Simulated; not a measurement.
A relaxation computed with an electronic-structure code, from input to last step.

```yaml
crystal:
  lattice:
    - [12.6388667674, 0.0, 0.0]
    - [-6.3194333837, -10.9455796956, 0.0]
    - [0.0, 0.0, -16.9394672175]
  atoms:
    - { symbol: W, position: [0.9166666667, 0.5833333333, 0.0] }
    - { symbol: W, position: [0.1666666667, 0.5833333333, 0.0] }
    - { symbol: W, position: [0.9166666667, 0.3333333333, 0.0] }
    - { symbol: W, position: [0.4166666667, 0.5833333333, 0.0] }
    - { symbol: W, position: [0.1666666667, 0.3333333333, 0.0] }
    - { symbol: W, position: [0.9166666667, 0.0833333333, 0.0] }
    - { symbol: W, position: [0.6666666667, 0.5833333333, 0.0] }
    - { symbol: W, position: [0.4166666667, 0.3333333333, 0.0] }
    - { symbol: W, position: [0.1666666667, 0.0833333333, 0.0] }
    - { symbol: W, position: [0.9166666667, 0.8333333333, 0.0] }
    - { symbol: W, position: [0.6666666667, 0.3333333333, 0.0] }
    - { symbol: W, position: [0.4166666667, 0.0833333333, 0.0] }
    - { symbol: W, position: [0.1666666667, 0.8333333333, 0.0] }
    - { symbol: W, position: [0.6666666667, 0.0833333333, 0.0] }
    - { symbol: W, position: [0.4166666667, 0.8333333333, 0.0] }
    - { symbol: W, position: [0.6666666667, 0.8333333333, 0.0] }
    - { symbol: W, position: [0.0833333333, 0.6666666667, 0.0930373794] }
    - { symbol: S, position: [0.3333333333, 0.6666666667, 0.0930373794] }
    - { symbol: S, position: [0.0833333333, 0.4166666667, 0.0930373794] }
    - { symbol: S, position: [0.5833333333, 0.6666666667, 0.0930373794] }
    - { symbol: S, position: [0.3333333333, 0.4166666667, 0.0930373794] }
    - { symbol: S, position: [0.0833333333, 0.1666666667, 0.0930373794] }
    - { symbol: S, position: [0.8333333333, 0.6666666667, 0.0930373794] }
    - { symbol: S, position: [0.5833333333, 0.4166666667, 0.0930373794] }
    - { symbol: S, position: [0.3333333333, 0.1666666667, 0.0930373794] }
    - { symbol: S, position: [0.0833333333, 0.9166666667, 0.0930373794] }
    - { symbol: S, position: [0.8333333333, 0.4166666667, 0.0930373794] }
    - { symbol: S, position: [0.5833333333, 0.1666666667, 0.0930373794] }
    - { symbol: S, position: [0.3333333333, 0.9166666667, 0.0930373794] }
    - { symbol: S, position: [0.8333333333, 0.1666666667, 0.0930373794] }
    - { symbol: S, position: [0.5833333333, 0.9166666667, 0.0930373794] }
    - { symbol: S, position: [0.8333333333, 0.9166666667, 0.0930373794] }
    - { symbol: S, position: [0.0833333333, 0.6666666667, 0.9069626206] }
    - { symbol: S, position: [0.3333333333, 0.6666666667, 0.9069626206] }
    - { symbol: S, position: [0.0833333333, 0.4166666667, 0.9069626206] }
    - { symbol: S, position: [0.5833333333, 0.6666666667, 0.9069626206] }
    - { symbol: S, position: [0.3333333333, 0.4166666667, 0.9069626206] }
    - { symbol: S, position: [0.0833333333, 0.1666666667, 0.9069626206] }
    - { symbol: S, position: [0.8333333333, 0.6666666667, 0.9069626206] }
    - { symbol: S, position: [0.5833333333, 0.4166666667, 0.9069626206] }
    - { symbol: S, position: [0.3333333333, 0.1666666667, 0.9069626206] }
    - { symbol: S, position: [0.0833333333, 0.9166666667, 0.9069626206] }
    - { symbol: S, position: [0.8333333333, 0.4166666667, 0.9069626206] }
    - { symbol: S, position: [0.5833333333, 0.1666666667, 0.9069626206] }
    - { symbol: S, position: [0.3333333333, 0.9166666667, 0.9069626206] }
    - { symbol: S, position: [0.8333333333, 0.1666666667, 0.9069626206] }
    - { symbol: S, position: [0.5833333333, 0.9166666667, 0.9069626206] }
    - { symbol: S, position: [0.8333333333, 0.9166666667, 0.9069626206] }
  host:
    lattice:
      - [3.1597166919, 0.0, 0.0]
      - [-1.5798583459, 2.7363949239, 0.0]
      - [0.0, 0.0, 16.9394672175]
    atoms:
      - { symbol: W, position: [0.3333333333, 0.6666666667, 0.0] }
      - { symbol: S, position: [0.6666666667, 0.3333333333, 0.9069626206] }
      - { symbol: S, position: [0.6666666667, 0.3333333333, 0.0930373794] }
basis:
  ecutwfc: 420
  xc_grid: 2
kpoints:
  mp_grid: { grid: [2, 2, 2], shift: [0.0, 0.0, 0.0] }
hamiltonian:
  xc: pbe
  dispersion: d3bj
scf:
  occupations: { method: gaussian, width: 0.01 }
output:
  forces: true
  stress: false
  eigenvalues: true
  charged_corrections:
    defect_position: [0.08333333, 0.66666667, 0.09303738]
    epsilon: [[5.6102, 0.0, 0.0], [0.0, 5.6102, 0.0], [0.0, 0.0, 1.4325]]
  write_density: true
  write_potential: true
  elf: true
  volumetric_format: npy
relax:
  adjacent_minimum: "off"
  f_tol: 0.025
  max_steps: 45
```

```bash
dft run input.yaml --threads 4 --pin off --max-ram 10240MiB --backend cpu --events-out ev --progress --plain --runs-dir out
```

Level of theory: DFT PBE+D3(BJ), scalar-relativistic, plane waves, PAW.

The cell holds a point defect: W on a S site (i), neutral.

Of 6 frames 4 are shown, positions in Å and forces in eV/Å; the SCF threshold varies from step to step.

```xyz
48
Lattice="12.6389 0.0000 0.0000 -6.3194 -10.9456 0.0000 0.0000 0.0000 -16.9395" Properties=species:S:1:pos:R:3:forces:R:3 pbc="T T T" step=1 free_energy_over_end_meV_per_atom=13.76
W     7.8993   -6.3849    0.0000   -0.9312    0.5376    1.0232
W    -1.5799   -6.3849    0.0000    0.9312    0.5376    1.0232
W     9.4792   -3.6485    0.0000    0.0000    0.1926    0.0874
W     1.5799   -6.3849    0.0000    0.2275    0.0760    0.0333
W     0.0000   -3.6485    0.0000    0.1796    0.1591    0.0333
W    11.0590   -0.9121    0.0000    0.0165   -0.0095   -0.0112
W     4.7396   -6.3849    0.0000   -0.2275    0.0760    0.0333
W     3.1597   -3.6485    0.0000    0.0000    0.0000    0.0017
W     1.5799   -0.9121    0.0000   -0.0480   -0.2350    0.0333
W     6.3194   -9.1213    0.0000   -0.1668   -0.0963    0.0874
W     6.3194   -3.6485    0.0000   -0.1796    0.1591    0.0333
W     4.7396   -0.9121    0.0000    0.0480   -0.2350    0.0333
W    -3.1597   -9.1213    0.0000    0.0000   -1.0753    1.0232
W     7.8993   -0.9121    0.0000   -0.0165   -0.0095   -0.0112
W     0.0000   -9.1213    0.0000    0.1668   -0.0963    0.0874
W     3.1597   -9.1213    0.0000    0.0000    0.0190   -0.0112
W    -3.1597   -7.2971   -1.5760    0.0000    0.0000   -4.2066
S     0.0000   -7.2971   -1.5760   -0.0727   -0.1002   -0.2877
S    -1.5799   -4.5607   -1.5760   -0.1232   -0.0129   -0.2877
S     3.1597   -7.2971   -1.5760    0.0000   -0.0177   -0.0705
S     1.5799   -4.5607   -1.5760    0.0206    0.0119   -0.0111
S     0.0000   -1.8243   -1.5760   -0.0154    0.0089   -0.0705
S     6.3194   -7.2971   -1.5760    0.0727   -0.1002   -0.2877
S     4.7396   -4.5607   -1.5760   -0.0206    0.0119   -0.0111
S     3.1597   -1.8243   -1.5760    0.0000   -0.0238   -0.0111
S    -4.7396  -10.0334   -1.5760   -0.0504    0.1131   -0.2877
S     7.8993   -4.5607   -1.5760    0.1232   -0.0129   -0.2877
S     6.3194   -1.8243   -1.5760    0.0154    0.0089   -0.0705
S    -1.5799  -10.0334   -1.5760    0.0504    0.1131   -0.2877
S     9.4792   -1.8243   -1.5760    0.0000    0.0217   -0.0053
S     1.5799  -10.0334   -1.5760    0.0188   -0.0109   -0.0053
S     4.7396  -10.0334   -1.5760   -0.0188   -0.0109   -0.0053
S    -3.1597   -7.2971  -15.3635    0.0000    0.0000    1.0155
S     0.0000   -7.2971  -15.3635    0.2093   -0.2440    0.2709
S    -1.5799   -4.5607  -15.3635   -0.1066    0.3033    0.2709
S     3.1597   -7.2971  -15.3635    0.0000   -0.0070    0.0565
S     1.5799   -4.5607  -15.3635   -0.0175   -0.0101   -0.0091
S     0.0000   -1.8243  -15.3635   -0.0061    0.0035    0.0565
S     6.3194   -7.2971  -15.3635   -0.2093   -0.2440    0.2709
S     4.7396   -4.5607  -15.3635    0.0175   -0.0101   -0.0091
S     3.1597   -1.8243  -15.3635    0.0000    0.0202   -0.0091
S    -4.7396  -10.0334  -15.3635   -0.3160   -0.0593    0.2709
S     7.8993   -4.5607  -15.3635    0.1066    0.3033    0.2709
S     6.3194   -1.8243  -15.3635    0.0061    0.0035    0.0565
S    -1.5799  -10.0334  -15.3635    0.3160   -0.0593    0.2709
S     9.4792   -1.8243  -15.3635    0.0000    0.0259   -0.0293
S     1.5799  -10.0334  -15.3635    0.0224   -0.0130   -0.0293
S     4.7396  -10.0334  -15.3635   -0.0224   -0.0130   -0.0293
48
Lattice="12.6389 0.0000 0.0000 -6.3194 -10.9456 0.0000 0.0000 0.0000 -16.9395" Properties=species:S:1:pos:R:3:forces:R:3 pbc="T T T" step=3 free_energy_over_end_meV_per_atom=1.45
W     7.9560   -6.4176    0.0583   -0.1244    0.0718    0.1354
W    -1.6365   -6.4176    0.0583    0.1244    0.0718    0.1354
W     9.4792   -3.6248    0.0172    0.0000   -0.1898   -0.1217
W     1.5610   -6.3997   -0.0159    0.1119    0.1999    0.1486
W    -0.0222   -3.6575   -0.0159    0.2291   -0.0031    0.1486
W    11.0578   -0.9114   -0.0067   -0.0268    0.0155   -0.0250
W     4.7584   -6.3997   -0.0159   -0.1119    0.1999    0.1486
W     3.1597   -3.6485   -0.0153    0.0000    0.0000    0.0226
W     1.5765   -0.8884   -0.0159    0.1172   -0.1969    0.1486
W     6.2989   -9.1332    0.0172    0.1643    0.0949   -0.1217
W     6.3417   -3.6575   -0.0159   -0.2291   -0.0031    0.1486
W     4.7430   -0.8884   -0.0159   -0.1172   -0.1969    0.1486
W    -3.1597   -9.0559    0.0583    0.0000   -0.1436    0.1354
W     7.9005   -0.9114   -0.0067    0.0268    0.0155   -0.0250
W     0.0205   -9.1332    0.0172   -0.1643    0.0949   -0.1217
W     3.1597   -9.1228   -0.0067    0.0000   -0.0310   -0.0250
W    -3.1597   -7.2971   -1.8443    0.0000    0.0000    0.6310
S    -0.0758   -7.3151   -1.5682   -0.0860   -0.1592    0.0111
S    -1.6334   -4.6173   -1.5682   -0.1809    0.0052    0.0111
S     3.1597   -7.2978   -1.5832    0.0000   -0.0462   -0.1005
S     1.5727   -4.5648   -1.5833   -0.0653   -0.0377   -0.0668
S    -0.0006   -1.8239   -1.5832   -0.0400    0.0231   -0.1005
S     6.3953   -7.3151   -1.5682    0.0860   -0.1592    0.0111
S     4.7467   -4.5648   -1.5833    0.0653   -0.0377   -0.0668
S     3.1597   -1.8160   -1.5833    0.0000    0.0754   -0.0668
S    -4.7173   -9.9588   -1.5682   -0.0949    0.1540    0.0111
S     7.9528   -4.6173   -1.5682    0.1809    0.0052    0.0111
S     6.3201   -1.8239   -1.5832    0.0400    0.0231   -0.1005
S    -1.6021   -9.9588   -1.5682    0.0949    0.1540    0.0111
S     9.4792   -1.8227   -1.5813    0.0000    0.0165    0.0034
S     1.5812  -10.0342   -1.5813    0.0143   -0.0083    0.0034
S     4.7382  -10.0342   -1.5813   -0.0143   -0.0083    0.0034
S    -3.1597   -7.2971  -15.1995    0.0000    0.0000   -0.6778
S     0.0103   -7.3155  -15.3399    0.1224    0.0282   -0.0812
S    -1.5907   -4.5425  -15.3399    0.0856    0.0919   -0.0812
S     3.1597   -7.2865  -15.3837    0.0000    0.0046   -0.0176
S     1.5705   -4.5661  -15.3898    0.0029    0.0017    0.0052
S     0.0091   -1.8295  -15.3837    0.0040   -0.0023   -0.0176
S     6.3091   -7.3155  -15.3399   -0.1224    0.0282   -0.0812
S     4.7490   -4.5661  -15.3898   -0.0029    0.0017    0.0052
S     3.1597   -1.8134  -15.3898    0.0000   -0.0033    0.0052
S    -4.7607  -10.0332  -15.3399   -0.0368   -0.1200   -0.0812
S     7.9101   -4.5425  -15.3399   -0.0856    0.0919   -0.0812
S     6.3103   -1.8295  -15.3837   -0.0040   -0.0023   -0.0176
S    -1.5588  -10.0332  -15.3399    0.0368   -0.1200   -0.0812
S     9.4792   -1.7994  -15.3570    0.0000   -0.0021    0.0398
S     1.6014  -10.0459  -15.3570   -0.0018    0.0010    0.0398
S     4.7180  -10.0459  -15.3570    0.0018    0.0010    0.0398
48
Lattice="12.6389 0.0000 0.0000 -6.3194 -10.9456 0.0000 0.0000 0.0000 -16.9395" Properties=species:S:1:pos:R:3:forces:R:3 pbc="T T T" step=4 free_energy_over_end_meV_per_atom=0.51
W     7.9290   -6.4021    0.1156    0.0802   -0.0463    0.0929
W    -1.6096   -6.4021    0.1156   -0.0802   -0.0463    0.0929
W     9.4792   -3.6299    0.0297    0.0000    0.0820   -0.0114
W     1.5708   -6.3895   -0.0333   -0.0213   -0.0118    0.0315
W    -0.0085   -3.6541   -0.0333   -0.0209   -0.0125    0.0315
W    11.0581   -0.9116   -0.0185    0.0370   -0.0214    0.0364
W     4.7487   -6.3895   -0.0333    0.0213   -0.0118    0.0315
W     3.1597   -3.6485   -0.0715    0.0000    0.0000    0.0295
W     1.5804   -0.9020   -0.0333    0.0004    0.0243    0.0315
W     6.3033   -9.1306    0.0297   -0.0710   -0.0410   -0.0114
W     6.3279   -3.6541   -0.0333    0.0209   -0.0125    0.0315
W     4.7390   -0.9020   -0.0333   -0.0004    0.0243    0.0315
W    -3.1597   -9.0870    0.1156    0.0000    0.0926    0.0929
W     7.9002   -0.9116   -0.0185   -0.0370   -0.0214    0.0364
W     0.0161   -9.1306    0.0297    0.0710   -0.0410   -0.0114
W     3.1597   -9.1224   -0.0185    0.0000    0.0428    0.0364
W    -3.1597   -7.2971   -1.7290    0.0000    0.0000   -0.2474
S    -0.1082   -7.3230   -1.5489    0.0663    0.0145    0.0224
S    -1.6564   -4.6414   -1.5489    0.0457    0.0502    0.0224
S     3.1597   -7.3046   -1.6072    0.0000   -0.0047   -0.0233
S     1.5521   -4.5767   -1.6256    0.0706    0.0407   -0.0152
S    -0.0066   -1.8205   -1.6072   -0.0041    0.0023   -0.0233
S     6.4277   -7.3230   -1.5489   -0.0663    0.0145    0.0224
S     4.7674   -4.5767   -1.6256   -0.0706    0.0407   -0.0152
S     3.1597   -1.7922   -1.6256    0.0000   -0.0815   -0.0152
S    -4.7079   -9.9267   -1.5489   -0.0206   -0.0647    0.0224
S     7.9759   -4.6414   -1.5489   -0.0457    0.0502    0.0224
S     6.3260   -1.8205   -1.6072    0.0041    0.0023   -0.0233
S    -1.6115   -9.9267   -1.5489    0.0206   -0.0647    0.0224
S     9.4792   -1.8365   -1.5821    0.0000    0.0274   -0.0127
S     1.5693  -10.0274   -1.5821    0.0237   -0.0137   -0.0127
S     4.7501  -10.0274   -1.5821   -0.0237   -0.0137   -0.0127
S    -3.1597   -7.2971  -15.1856    0.0000    0.0000   -0.1696
S     0.0655   -7.3110  -15.3249   -0.1227    0.0076   -0.0026
S    -1.5592   -4.4970  -15.3249   -0.0548   -0.1100   -0.0026
S     3.1597   -7.2767  -15.4005    0.0000   -0.0422   -0.0287
S     1.5948   -4.5520  -15.4189   -0.0385   -0.0222   -0.0124
S     0.0176   -1.8344  -15.4005   -0.0365    0.0211   -0.0287
S     6.2540   -7.3110  -15.3249    0.1227    0.0076   -0.0026
S     4.7246   -4.5520  -15.4189    0.0385   -0.0222   -0.0124
S     3.1597   -1.8415  -15.4189    0.0000    0.0445   -0.0124
S    -4.7844  -10.0832  -15.3249    0.0679    0.1025   -0.0026
S     7.8786   -4.4970  -15.3249    0.0548   -0.1100   -0.0026
S     6.3018   -1.8344  -15.4005    0.0365    0.0211   -0.0287
S    -1.5351  -10.0832  -15.3249   -0.0679    0.1025   -0.0026
S     9.4792   -1.7890  -15.3602    0.0000   -0.0199    0.0007
S     1.6104  -10.0511  -15.3602   -0.0172    0.0099    0.0007
S     4.7091  -10.0511  -15.3602    0.0172    0.0099    0.0007
48
Lattice="12.6389 0.0000 0.0000 -6.3194 -10.9456 0.0000 0.0000 0.0000 -16.9395" Properties=species:S:1:pos:R:3:forces:R:3 pbc="T T T" step=6 free_energy_over_end_meV_per_atom=0.00
W     7.9352   -6.4057    0.0835   -0.0023    0.0013   -0.0030
W    -1.6158   -6.4057    0.0835    0.0023    0.0013   -0.0030
W     9.4792   -3.6267    0.0213    0.0000    0.0016   -0.0026
W     1.5697   -6.3900   -0.0213    0.0010    0.0034    0.0006
W    -0.0095   -3.6548   -0.0213    0.0034   -0.0008    0.0006
W    11.0583   -0.9117   -0.0100   -0.0011    0.0006    0.0008
W     4.7498   -6.3900   -0.0213   -0.0010    0.0034    0.0006
W     3.1597   -3.6485   -0.0398    0.0000    0.0000   -0.0043
W     1.5805   -0.9007   -0.0213    0.0024   -0.0026    0.0006
W     6.3005   -9.1322    0.0213   -0.0014   -0.0008   -0.0026
W     6.3290   -3.6548   -0.0213   -0.0034   -0.0008    0.0006
W     4.7389   -0.9007   -0.0213   -0.0024   -0.0026    0.0006
W    -3.1597   -9.0798    0.0835    0.0000   -0.0027   -0.0030
W     7.9000   -0.9117   -0.0100    0.0011    0.0006    0.0008
W     0.0189   -9.1322    0.0213    0.0014   -0.0008   -0.0026
W     3.1597   -9.1221   -0.0100    0.0000   -0.0012    0.0008
W    -3.1597   -7.2971   -1.7770    0.0000    0.0000    0.0069
S    -0.0863   -7.3227   -1.5582    0.0018   -0.0026   -0.0007
S    -1.6452   -4.6226   -1.5582   -0.0013    0.0029   -0.0007
S     3.1597   -7.3022   -1.5965    0.0000    0.0010   -0.0003
S     1.5651   -4.5692   -1.6054    0.0002    0.0001   -0.0001
S    -0.0044   -1.8217   -1.5965    0.0008   -0.0005   -0.0003
S     6.4058   -7.3227   -1.5582   -0.0018   -0.0026   -0.0007
S     4.7543   -4.5692   -1.6054   -0.0002    0.0001   -0.0001
S     3.1597   -1.8072   -1.6054    0.0000   -0.0002   -0.0001
S    -4.7186   -9.9459   -1.5582   -0.0031   -0.0003   -0.0007
S     7.9646   -4.6226   -1.5582    0.0013    0.0029   -0.0007
S     6.3239   -1.8217   -1.5965   -0.0008   -0.0005   -0.0003
S    -1.6008   -9.9459   -1.5582    0.0031   -0.0003   -0.0007
S     9.4792   -1.8258   -1.5803    0.0000   -0.0003    0.0006
S     1.5785  -10.0327   -1.5803   -0.0002    0.0001    0.0006
S     4.7409  -10.0327   -1.5803    0.0002    0.0001    0.0006
S    -3.1597   -7.2971  -15.2292    0.0000    0.0000    0.0061
S     0.0388   -7.3116  -15.3352    0.0001    0.0006    0.0002
S    -1.5730   -4.5198  -15.3352    0.0006   -0.0002    0.0002
S     3.1597   -7.2823  -15.3902    0.0000   -0.0007    0.0012
S     1.5833   -4.5587  -15.3989   -0.0001    0.0000    0.0011
S     0.0128   -1.8316  -15.3902   -0.0006    0.0004    0.0012
S     6.2807   -7.3116  -15.3352   -0.0001    0.0006    0.0002
S     4.7361   -4.5587  -15.3989    0.0001    0.0000    0.0011
S     3.1597   -1.8283  -15.3989    0.0000    0.0001    0.0011
S    -4.7715  -10.0598  -15.3352    0.0005   -0.0004    0.0002
S     7.8925   -4.5198  -15.3352   -0.0006   -0.0002    0.0002
S     6.3066   -1.8316  -15.3902    0.0006    0.0004    0.0012
S    -1.5479  -10.0598  -15.3352   -0.0005   -0.0004    0.0002
S     9.4792   -1.7965  -15.3559    0.0000    0.0012   -0.0006
S     1.6039  -10.0473  -15.3559    0.0011   -0.0006   -0.0006
S     4.7156  -10.0473  -15.3559   -0.0011   -0.0006   -0.0006
```

The run took 8.5 min on 4 threads of Arm Neoverse V2, on a shared host, peak memory 8.3 GiB.

Spin–orbit coupling is left out, which can shift energies with elements as heavy as these.